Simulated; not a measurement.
# CuO (Cc): settings compared

The runs below take CuO through band structure, density of states, with LDA, PBEsol, BLYP.

Program: an electronic-structure code. These are calculated values, not measurements. Logs are shortened: lines on timing, memory, paths and dates and some standing lists are left out, and cuts for length are marked.

### 1 The crystal as given

It takes space group Cc (No. 9, monoclinic). Conventional cell: a = 4.689 Å, b = 3.427 Å, c = 5.132 Å, α = 90.00°, β = 99.65°, γ = 90.00°. Cu (site symmetry 1) is surrounded by 4 O at 1.91 to 2.02 Å. O (site symmetry 1) has 4 Cu at 1.91 to 2.02 Å as nearest neighbours.

### 2 Band structure, LDA

input.yaml reads:

```yaml
crystal:
  lattice:
    - [2.34464976, -1.71339982, 0.0]
    - [2.34464976, 1.71339982, 0.0]
    - [-0.86054991, 0.0, 5.05943948]
  atoms:
    - { symbol: Cu, position: [0.0032, 0.4968, 0.0] }
    - { symbol: Cu, position: [0.4968, 0.0032, 0.5] }
    - { symbol: O, position: [0.5714, 0.4056, 0.2537] }
    - { symbol: O, position: [0.4056, 0.5714, 0.7537] }
hamiltonian:
  xc: lda
  pseudopotentials: { kind: paw }
kpoints:
  mp_grid: { grid: [10, 10, 5] }
  band_path:
    path:
      - [[0.0, 0.0, 0.0], [-0.5, -0.5, 0.0], [-0.5249461988, -0.5249461988, 0.3256423996], [-0.5, -0.5, 0.5], [-0.6336779992, -0.3663220008, 0.5]]
      - [[-0.3663220008, 0.3663220008, 0.5], [0.0, 0.0, 0.5], [-0.4750538012, -0.4750538012, 0.6743576004]]
      - [[-0.5, -0.5, 0.0], [-0.612631459, -0.387368541, 0.0]]
      - [[-0.387368541, 0.387368541, 0.0], [0.0, 0.0, 0.0], [-0.5, 0.0, 0.0]]
      - [[-0.5, 0.0, 0.5], [0.0, 0.0, 0.0]]
    npoints: 14
scf:
  occupations: { method: fermi_dirac, width: 0.05 }
  n_extra_bands: 10
output:
  forces: true
  stress: true
  eigenvalues: true
  fatbands: true
```

Potentials or basis: built-in PAW.

Started as:

```
$ dft run input.yaml --threads 2 --pin off --max-ram 5632MiB --backend cpu --events-out ev --progress --plain --runs-dir out
```

Log:

```text
Warning: RAYON_NUM_THREADS=2 ignored (pool sized by the plan → 2); use --threads N
scf.n_extra_bands = 10 over 25 filled bands (N_el = 50.0): the run solves 35 bands
Engine: dft, aarch64-unknown-linux-gnu
Pseudopotentials: kind: paw
Pseudopotential: Cu, paw, valence charge 19, recommended cutoff 420 eV (normal), Cu.paw
Pseudopotential: O, paw, valence charge 6, recommended cutoff 420 eV (normal), O.paw
Functional definition: SPW92
  exchange = slater_x
  correlation = pw_c
Crystal: 4 atoms, lattice volume = 40.651 Å³
Basis set: ecut = 420 eV, 789 PW (Γ)
Bands: 35, of which v1, the nominal top of the filled ones, is band 25 counted from 1 (24 counted from 0)
Symmetry: 2 space group operations
Space group: Cc (ITA 9), of the structure as read, at distance tolerance 3.4e-5 Å
k-points: 141 of 500 (time reversal used)
Non-local potential: Cu, projectors of the file, l = 0: 3, l = 1: 2, l = 2: 3, l = 3: 1
Non-local potential: O, projectors of the file, l = 0: 2, l = 1: 2, l = 2: 1
PAW form: soft (Blöchl's): semilocal exchange-correlation on the pseudo side does not see the compensation charge
PAW frozen core: Cu, regenerated for the run's functional, and the local potential with it (the file was generated under x = pbe(κ = 0.804, μ = 0.2195149727645171), c = pbe(β = 0.06672455060314922))
PAW frozen core: O, regenerated for the run's functional, and the local potential with it (the file was generated under x = pbe(κ = 0.804, μ = 0.2195149727645171), c = pbe(β = 0.06672455060314922))
PAW one-centre angular grid: Cu, 590 points (default); XC on 64 Gauss nodes
PAW one-centre angular grid: O, 110 points (default); XC on 64 Gauss nodes
Initial density: superposition of atomic densities (neutral atoms: chi_scale 0, normalization atom), corrected by the library's trained network
Initial wavefunctions: pseudopotential atomic-orbital guess
Functional: x = slater, c = lda
SCF iter   1: F=—  HF=-14219.137506 eV  |F-HF|=—  |Δ(HF+E_count)|=         —  Δρ=2.32e-2  dr2=1.42e-1  ethr=1.77e-3  ⟨swp⟩=5.5  Hψ=18582  notcnv=0  defer=96
preconditioner: auto → Kerker (q_TF=auto, 2.824 Å⁻¹)  [metal: Δε(μ)=0.024 eV  Ē_g=15.468 eV  σ=0.050 eV  W_gap=0.12  n_scr=20 (ndim 8)  ℏωp=34.0 eV  f_vac=0.000  D(μ)=2.28/eV (n_scr^D=22)]
SCF iter   2: F=—  HF=-14219.100300 eV  |F-HF|=—  |Δ(HF+E_count)|=   3.72e-2  Δρ=9.72e-3  dr2=3.64e-2  ethr=2.84e-4  ⟨swp⟩=2.3  Hψ=8400  notcnv=0  defer=460
SCF iter   3: F=—  HF=-14219.092515 eV  |F-HF|=—  |Δ(HF+E_count)|=   7.78e-3  Δρ=3.94e-3  dr2=5.62e-3  ethr=7.27e-5  ⟨swp⟩=2.1  Hψ=5741  notcnv=0  defer=460
SCF iter   4: F=—  HF=-14219.090970 eV  |F-HF|=—  |Δ(HF+E_count)|=   1.55e-3  Δρ=1.08e-3  dr2=3.51e-4  ethr=1.12e-5  ⟨swp⟩=2.6  Hψ=7035  notcnv=0  defer=460
SCF iter   5: F=—  HF=-14219.090885 eV  |F-HF|=—  |Δ(HF+E_count)|=   8.49e-5  Δρ=2.49e-4  dr2=2.96e-5  ethr=7.03e-7  ⟨swp⟩=1.7  Hψ=6140  notcnv=0  defer=460
SCF iter   6: F=—  HF=-14219.090880 eV  |F-HF|=—  |Δ(HF+E_count)|=   4.63e-6  Δρ=5.97e-5  dr2=1.13e-6  ethr=5.91e-8  ⟨swp⟩=2.3  Hψ=6637  notcnv=0  defer=460
SCF iter   7: F=—  HF=-14219.090880 eV  |F-HF|=—  |Δ(HF+E_count)|=   6.77e-8  Δρ=2.95e-5  dr2=3.61e-7  ethr=2.25e-9  ⟨swp⟩=2.1  Hψ=6786  notcnv=0  defer=460
SCF iter   8: F=-14219.090880 eV  HF=-14219.090880 eV  |F-HF|=3.31e-8  |Δ(HF+E_count)|=   8.58e-8  Δρ=7.46e-6  dr2=1.91e-8  ethr=2.00e-10  ⟨swp⟩=7.0  Hψ=23349  notcnv=0
SCF 1 converged in 8 iterations: F = -14219.090880 eV  dr2 = 1.91e-8
NSCF: frozen V_eff on 145 k-points
SCF converged after 8 iterations
Free energy (F): -14219.090880 eV
Harris-Foulkes:  -14219.090880 eV  (|F-HF|=3.31e-8)
Internal energy: -14219.071697 eV  (E = F + TS)
E sigma→0 (E₀):  -14219.081289 eV
Entropy (-TS):   -0.019183 eV (-4.796 meV/atom)
Fermi energy:    11.718614 eV
--- Per-component energies (eV) ---
  E_band       = -870.419742
  E_kinetic    = 940.712922
  E_local      = -9676.930209  (includes V_loc(G=0)·N_el)
  E_nonlocal   = 890.055828
  E_hartree    = 4180.219669
  E_xc         = -320.041019
  E_vxc        = -413.430852  (∫ρ·V_xc dr)
  E_paw        = -3477.350987  (= ΣΔE_a)
  E_vpaw       = -971.283721  (= ΣTr[D̂ρ^β])
  E_aug_tail   = 0.005413  (compensation charges beyond the density's cutoff)
  E_ewald      = -6756.836478
  E_core_change = 1.093163  (= ΣΔE_core)
  E_smearing   = -0.019183  (= −TS)
  E_closure    = 0.000000  (closes the sum)
  Σ components = -14219.090880   (vs F -14219.090880, Δ=0.00e0)
--- Forces (eV/Å), atoms counted from 1 ---
  atom   1  Cu    -0.56069434     0.28759009     0.20892589
  atom   2  Cu    -0.56069434    -0.28759009     0.20892589
  atom   3  O      0.56069520     0.51564051    -0.20892626
  atom   4  O      0.56069520    -0.51564051    -0.20892626
  max |Σ_I F_I| component: 1.71e-6 eV/Å
--- Stress (GPa, compression-positive) ---
      -10.519559       0.000000      -0.252501
        0.000000      -5.867942       0.000000
       -0.252518       0.000000     -12.302357
  P = ⅓ Tr σ = -9.5633 GPa (-95.633 kbar)
--- Band table (eV; the first three rows and the last of 141) ---
  k-point 0: bands = ["-100.0021", "-100.0014", "-57.9784", "-57.9781", "-57.9475", "-57.9381", "-57.5318", "-57.5313", "-7.9374", "-6.5458", "3.5013", "6.1285", "6.5000", "8.3234", "8.4212", "8.5070", "8.6637", "8.9684", "9.0548", "9.2161", "9.4160", "9.5250", "9.6039", "10.1010", "11.9461", "12.6396", "13.4046", "17.6499", "19.7330", "24.8322", "27.2060", "27.8967", "28.3504", "28.4996", "29.5271"]
  k-point 1: bands = ["-100.0020", "-100.0015", "-57.9784", "-57.9781", "-57.9466", "-57.9390", "-57.5318", "-57.5314", "-7.8261", "-6.7073", "3.8844", "6.2128", "6.5184", "7.7075", "8.1064", "8.1721", "8.7544", "8.9128", "9.2152", "9.2795", "9.4764", "9.6622", "9.8997", "10.0016", "11.9087", "12.4902", "13.9346", "17.1029", "20.5606", "24.8766", "26.6848", "26.7500", "28.3727", "28.7563", "30.0009"]
  k-point 2: bands = ["-100.0019", "-100.0017", "-57.9783", "-57.9782", "-57.9442", "-57.9413", "-57.5316", "-57.5315", "-7.5176", "-7.0944", "4.9083", "6.2082", "6.4322", "6.7058", "7.6933", "7.7389", "8.9190", "9.0030", "9.3139", "9.3510", "9.4376", "9.6368", "10.1550", "10.2732", "11.8683", "12.1309", "15.0258", "16.1329", "22.2523", "24.1763", "25.6428", "26.0621", "28.5737", "28.8346", "29.9292"]
  k-point 140: bands = ["-100.0004", "-100.0003", "-57.9926", "-57.9913", "-57.9426", "-57.9407", "-57.5404", "-57.5395", "-6.4732", "-6.3614", "4.8351", "5.3393", "6.0449", "6.1001", "6.5275", "6.9232", "8.8897", "9.1837", "9.4869", "9.5089", "10.0125", "10.0180", "10.4080", "10.5018", "11.0258", "11.6730", "16.2587", "17.4066", "20.1882", "20.8694", "24.3055", "24.4099", "27.1906", "27.3603", "27.6182"]
```

Run time: 18 s. Hardware: 2 threads of Arm Neoverse V2, shared host; peak memory 0.4 GiB.

What came out:

```
Free energy            : -14219.0909 eV
Pressure               : -9.6 GPa
Largest force          : 0.790 eV/Å
Band gap on the k mesh : none (metal or under the smearing width)
```

Forces in eV/Å, atoms in the order of the input:
```
Cu  -0.561  0.288  0.209
Cu  -0.561 -0.288  0.209
O    0.561  0.516 -0.209
O    0.561 -0.516 -0.209
```

Levels at the corners of the path, in eV from the Fermi level:
| point | band 22 | band 23 | band 24 | band 25 | band 26 | band 27 | band 28 | band 29 |
| --- | --- | --- | --- | --- | --- | --- | --- | --- |
| Γ | -2.19 | -2.11 | -1.62 | 0.23 | 0.92 | 1.69 | 5.93 | 8.01 |
| Y | -2.10 | -1.68 | -1.19 | -0.63 | 1.06 | 3.24 | 6.86 | 8.39 |
| F | -1.82 | -1.32 | -1.30 | -0.65 | 0.19 | 4.13 | 6.01 | 8.53 |
| L | -1.63 | -1.27 | -1.27 | -0.42 | -0.42 | 5.10 | 5.10 | 8.82 |
| I | -1.77 | -1.46 | -1.46 | -0.29 | -0.29 | 5.74 | 5.74 | 8.90 |
| I1 | -1.77 | -1.46 | -1.46 | -0.29 | -0.29 | 5.74 | 5.74 | 8.90 |
| Z | -2.21 | -1.44 | -1.44 | 0.24 | 0.24 | 3.87 | 3.87 | 11.51 |
| F1 | -1.82 | -1.32 | -1.30 | -0.65 | 0.19 | 4.13 | 6.01 | 8.53 |
| Y | -2.10 | -1.68 | -1.19 | -0.63 | 1.06 | 3.24 | 6.86 | 8.39 |
| X1 | -1.97 | -1.39 | -1.33 | -1.26 | 0.89 | 4.77 | 7.04 | 7.49 |
| X | -1.97 | -1.39 | -1.33 | -1.26 | 0.89 | 4.77 | 7.04 | 7.49 |
| Γ | -2.19 | -2.11 | -1.62 | 0.23 | 0.92 | 1.69 | 5.93 | 8.01 |
| N | -1.56 | -1.46 | -1.37 | -0.04 | 0.29 | 4.74 | 6.18 | 6.83 |
| M | -2.12 | -1.71 | -1.57 | -0.08 | 0.74 | 5.01 | 6.38 | 7.95 |
| Γ | -2.19 | -2.11 | -1.62 | 0.23 | 0.92 | 1.69 | 5.93 | 8.01 |

Caveat: the pressure holds a Pulay correction of +0.9 GPa for the finite cutoff; the run has no spin polarisation; semilocal functionals often make such compounds metallic where correlation or magnetic order opens a gap, which also shifts bond lengths; the PAW data sets come from PBE, with cores solved anew for the run's functional, which leaves a small shift of forces and pressure. With open d or f shells a metallic result of LDA can be an artefact of self-interaction; +U or a hybrid may open a gap.

### 3 Density of states, PBEsol

input.yaml reads:

```yaml
crystal:
  lattice:
    - [2.34464976, -1.71339982, 0.0]
    - [2.34464976, 1.71339982, 0.0]
    - [-0.86054991, 0.0, 5.05943948]
  atoms:
    - { symbol: Cu, position: [0.0032, 0.4968, 0.0] }
    - { symbol: Cu, position: [0.4968, 0.0032, 0.5] }
    - { symbol: O, position: [0.5714, 0.4056, 0.2537] }
    - { symbol: O, position: [0.4056, 0.5714, 0.7537] }
hamiltonian:
  xc: pbesol
  pseudopotentials: { kind: paw }
kpoints:
  mp_grid: { grid: [10, 10, 5] }
scf:
  occupations: { method: fermi_dirac, width: 0.05 }
  n_extra_bands: 10
output:
  forces: true
  stress: true
  eigenvalues: true
  dos: { projected: false, de: 0.05, nscf_kmesh: { grid: [15, 15, 8] } }
  write_density: true
  write_potential: true
  elf: true
  volumetric_format: npy
```

Potentials or basis: built-in PAW.

Started as:

```
$ dft run input.yaml --threads 2 --pin off --max-ram 5632MiB --backend cpu --events-out ev --progress --plain --runs-dir out
```

Log:

```text
Warning: RAYON_NUM_THREADS=2 ignored (pool sized by the plan → 2); use --threads N
scf.n_extra_bands = 10 over 25 filled bands (N_el = 50.0): the run solves 35 bands
[... 4 set-up lines as earlier in the session ...]
Functional definition: PBEsol
  exchange = pbesol_x
  correlation = pbesol_c
Crystal: 4 atoms, lattice volume = 40.651 Å³
Basis set: ecut = 420 eV, 789 PW (Γ), exchange–correlation on 40×40×72 points (8 copies of the dense FFT grid, shifted against one another)
Bands: 35, of which v1, the nominal top of the filled ones, is band 25 counted from 1 (24 counted from 0)
[... 2 set-up lines as earlier in the session ...]
k-points: 141 of 500 (time reversal used)
[... 3 set-up lines as earlier in the session ...]
[... 34 lines left out ...]
  E_paw        = -3555.213871  (= ΣΔE_a)
  E_vpaw       = -966.007690  (= ΣTr[D̂ρ^β])
  E_aug_tail   = 0.005398  (compensation charges beyond the density's cutoff)
  E_ewald      = -6756.836478
  E_core_change = 0.482980  (= ΣΔE_core)
  E_smearing   = -0.019141  (= −TS)
  E_closure    = 0.000000  (closes the sum)
  Σ components = -14296.366312   (vs F -14296.366312, Δ=0.00e0)
--- Forces (eV/Å), atoms counted from 1 ---
  atom   1  Cu    -0.59717378     0.31928844     0.22738566
  atom   2  Cu    -0.59717378    -0.31928844     0.22738566
  atom   3  O      0.59717549     0.40566970    -0.22738681
  atom   4  O      0.59717549    -0.40566970    -0.22738681
  max |Σ_I F_I| component: 3.42e-6 eV/Å
--- Stress (GPa, compression-positive) ---
       -3.220714       0.000000      -1.071553
        0.000000      -0.456233       0.000000
       -1.071565       0.000000      -4.443111
  P = ⅓ Tr σ = -2.7067 GPa (-27.067 kbar)
--- Band table (eV; the first three rows and the last of 141) ---
  k-point 0: bands = ["-100.2260", "-100.2253", "-57.9129", "-57.9127", "-57.8828", "-57.8735", "-57.4643", "-57.4638", "-7.8659", "-6.5103", "3.7871", "6.4356", "6.8022", "8.6267", "8.7090", "8.7837", "8.9757", "9.2611", "9.3411", "9.5180", "9.7214", "9.8334", "9.9124", "10.4008", "12.2408", "12.9448", "13.6415", "17.8897", "20.0756", "25.1916", "27.4918", "28.1799", "28.5920", "28.9085", "29.9468"]
  k-point 1: bands = ["-100.2259", "-100.2254", "-57.9129", "-57.9127", "-57.8819", "-57.8744", "-57.4642", "-57.4638", "-7.7569", "-6.6665", "4.1669", "6.5199", "6.8211", "7.9954", "8.3952", "8.4616", "9.0488", "9.2182", "9.5135", "9.5832", "9.7819", "9.9627", "10.2003", "10.3001", "12.2081", "12.7961", "14.1774", "17.3565", "20.8890", "25.2266", "26.9792", "27.0644", "28.7025", "29.1307", "30.3715"]
  k-point 2: bands = ["-100.2257", "-100.2255", "-57.9128", "-57.9127", "-57.8796", "-57.8767", "-57.4641", "-57.4639", "-7.4550", "-7.0423", "5.1852", "6.4919", "6.7390", "7.0038", "7.9837", "8.0286", "9.2222", "9.3097", "9.6199", "9.6496", "9.7419", "9.9334", "10.4478", "10.5665", "12.1737", "12.4379", "15.2787", "16.3908", "22.5726", "24.4903", "25.9920", "26.3994", "28.9033", "29.1769", "30.2819"]
  k-point 140: bands = ["-100.2243", "-100.2242", "-57.9268", "-57.9256", "-57.8780", "-57.8762", "-57.4727", "-57.4718", "-6.4392", "-6.3270", "5.1199", "5.6216", "6.3254", "6.3943", "6.8174", "7.2104", "9.1955", "9.4896", "9.7881", "9.8092", "10.3092", "10.3209", "10.7118", "10.7988", "11.3337", "11.9764", "16.5458", "17.7061", "20.5426", "21.2322", "24.6031", "24.7112", "27.5211", "27.6898", "27.9578"]
```

dos.tsv:

```text
# E-E_F[eV]	g_bin_mean(E)[states/eV]	N(E)
# format = dft-dos/2
# fermi_ev = 12.026561
# fermi_mp_grid = 15 15 8
# fermi_mp_shift = 0 0 0
# nscf_kmesh_grid = 15 15 8
# nscf_kmesh_shift = 0 0 0
# tetrahedron_fermi_ev = 12.021123
# g_bin_mean(E): the states in a bin one row spacing wide, centred on E, divided by that spacing. States that the method places at a single energy (under output.dos.method: tetrahedron, those of a tetrahedron whose four corners have one energy) are counted whole in the row whose bin holds that energy (on the edge of two bins, in the lower row). The sum of g_bin_mean over a run of rows, times the row spacing, is the number of states from half a spacing under the first of them to half a spacing over the last (a plain sum, not the trapezoid rule).
-112.752523	0.000000e0	0.000000e0
-112.702523	0.000000e0	0.000000e0
-112.652523	0.000000e0	0.000000e0
-112.602523	0.000000e0	0.000000e0
-112.552523	0.000000e0	0.000000e0
-112.502523	0.000000e0	0.000000e0
[... 2664 lines left out ...]
20.747477	0.000000e0	7.000000e1
20.797477	0.000000e0	7.000000e1
```

Run time: 28 s. Hardware: 2 threads of Arm Neoverse V2, shared host; peak memory 0.64 GiB.

Results:

| Quantity | Value |
| --- | --- |
| Free energy | -14296.3663 eV |
| Pressure | -2.7 GPa |
| Largest force | 0.757 eV/Å |
| Band gap on the k mesh | none (metal or under the smearing width) |
| Density of states at the Fermi level | 2.30 states/eV per cell |

Forces in eV/Å, atoms in the order of the input:
```
Cu  -0.597  0.319  0.227
Cu  -0.597 -0.319  0.227
O    0.597  0.406 -0.227
O    0.597 -0.406 -0.227
```

Stress tensor (GPa, compression positive):
```
-3.22  0.00 -1.07
 0.00 -0.46  0.00
-1.07  0.00 -4.44
```

Levels at points of the mesh, in eV from the Fermi level:
```tsv
k point	band 22	band 23	band 24	band 25	band 26	band 27	band 28	band 29
(0.00, 0.00, 0.00)	-2.19	-2.11	-1.62	0.22	0.92	1.62	5.87	8.06
(0.00, -0.50, 0.00)	-1.56	-1.47	-1.37	-0.04	0.29	4.75	6.16	6.85
(-0.50, -0.50, 0.00)	-2.09	-1.67	-1.19	-0.63	1.07	3.22	6.91	8.42
```

States per cell in windows of 1 eV (zero at the Fermi level; states under -8 eV left out):
```tsv
from (eV)	total
-8.0	1.09
-7.0	2.58
-6.0	4.56
-5.0	2.79
-4.0	0.98
-3.0	9.58
-2.0	6.44
-1.0	1.91
0.0	2.05
1.0	0.01
2.0	0.10
3.0	0.29
4.0	0.89
5.0	1.47
6.0	1.23
7.0	0.32
```

Caveat: the pressure holds a Pulay correction of +0.8 GPa for the finite cutoff; the run has no spin polarisation; semilocal functionals often make such compounds metallic where correlation or magnetic order opens a gap, which also shifts bond lengths; the PAW data sets come from PBE, with cores solved anew for the run's functional, which leaves a small shift of forces and pressure. With open d or f shells a metallic result of PBEsol can be an artefact of self-interaction; +U or a hybrid may open a gap.

(Part 1 of 2 ends here.)
